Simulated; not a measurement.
Crystal: YRh.

```
Rh Y
1.0
     3.40700    0.00000    0.00000
     0.00000    3.40700    0.00000
     0.00000    0.00000    3.40700
Rh Y
1 1
Direct
  0.00000 0.00000 0.00000
  0.50000 0.50000 0.50000
```

| Item | Value |
| --- | --- |
| Program | unnamed code |
| Task | relaxation of cell and atoms |
| Functional | PBEsol |
| Potentials or basis | all-electron LAPW, scalar-relativistic |
| Basis error allowed | 0.001 eV/atom |
| k mesh | 8 × 8 × 8 |
| Occupations | fermi-dirac, width 0.05 eV |
| Spin | no spin polarisation |

At the start: volume 19.77 Å³/atom.

Question: How do energy, volume and symmetry change on relaxing?

Answer: Over 4 steps the energy falls by 2.8 meV/atom and the volume is 19.39 Å³/atom (-1.9 %); space group Pm-3m (No. 221, to 0.05 Å).

Step by step:
```
step  energy change (eV)  largest force (eV/Å)  volume (Å³)
   1              0.0000                0.0000        39.55
   2             -0.0055                0.0000        38.82
   3             -0.0056                0.0000        38.78
   4             -0.0056                0.0000        38.78
```

Final structure:
```
Rh Y
1.0
     3.38475    0.00000    0.00000
     0.00000    3.38475    0.00000
     0.00000    0.00000    3.38475
Rh Y
1 1
Direct
  0.00000 0.00000 0.00000
  0.50000 0.50000 0.50000
```

Run time: the PBEsol cell relaxation behind this (2 atoms in its input) took 44 s (wall time) on one thread of Arm Neoverse V1, with a peak memory of 0.33 GiB. Launch command: `dft run input.yaml --threads 1 --pin off --max-ram 3072MiB --backend cpu --events-out ev --progress --plain --runs-dir out`. The host was shared, and the program was a development build.
